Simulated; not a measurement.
All numbers below come from DFT PBE+D3(BJ), scalar-relativistic, plane waves, PAW. All cells share a 420 eV cutoff and Γ-centred k meshes spaced at most about 0.3 Å⁻¹ (about 0.25 or finer for metals, 2π included). No spin polarisation.

Formation energies are uncorrected and count from the elements' standard states at the same level.

Temperature and zero-point effects are left out. The k mesh leaves some 4 meV/atom of noise in the energy of each metallic cell. Spin–orbit coupling is left out. Kohn–Sham gaps at this level usually fall short of measured ones.

Other known phases may be missing.

A binary system X–Z gave these lowest structures (from databases or invented), with X the less electronegative element:

```csv
x(Z),space group,V (Å³/atom),ΔE_f (eV/atom),gap on mesh (eV)
0.333,P6_3/mmc (No. 194),19.0,-1.12,0.00
0.500,P-6m2 (No. 187),16.7,-1.65,0.00
0.667,P-3m1 (No. 164),21.7,-1.61,0.89
0.750,P2_1/m (No. 11),20.0,-1.27,1.03
```

Question: X is a d-block element of period 6 and Z is a p-block element of period 3. Which are they?

Answer: X = Hf, Z = S. The deepest point is HfS (P-6m2, 16.7 Å³/atom, -1.65 eV/atom). Other pairs may give like rows; this one was computed.

Some structure types and database cells were kept out of the candidates from the start, so a known form may be missing.
